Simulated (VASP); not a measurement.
**FeO: single point with PBEsol**

Crystal: FeO.

```
CELL_PARAMETERS angstrom
1.51768 0.87623 2.51579
-1.51768 -0.87623 5.03159
0.00000 -3.50494 5.03159
ATOMIC_POSITIONS crystal
Fe 0.00000 0.00000 0.00000
Fe 0.00000 0.00000 0.50000
O 0.50000 0.50000 0.00000
O 0.50000 0.50000 0.50000
```

- Program: VASP 6.6.1
- Task: single point
- Functional: PBEsol
- Potentials or basis: VASP PAW PBE potentials, release 64 (Fe, O)
- Cutoff: 450 eV
- k mesh: 9 × 9 × 7
- Occupations: gaussian, width 0.05 eV
- Spin: no spin polarisation
- Further INCAR settings: ALGO = Normal; EDIFF = 1e-06; NBANDS = 22

- Band gap on the k mesh: none (metal or under the smearing width)
- Valence electrons inside the program's atomic spheres: Fe 6.86; O 4.90

Levels at points of the mesh, in eV from the Fermi level:
| k point | band 12 | band 13 | band 14 | band 15 | band 16 | band 17 |
| --- | --- | --- | --- | --- | --- | --- |
| (0.00, 0.00, 0.00) | -1.24 | -0.90 | -0.90 | -0.43 | -0.02 | 0.05 |

It took 6.9 min on 1 thread of Intel(R) Xeon(R) Platinum 8488C (Sapphire Rapids), with other jobs on the host, peak memory 0.32 GiB.

Caveat: the run has no spin polarisation; semilocal functionals often make such compounds metallic where correlation or magnetic order opens a gap, which also shifts bond lengths. With open d or f shells a metallic result of PBEsol can be an artefact of self-interaction; +U or a hybrid may open a gap.
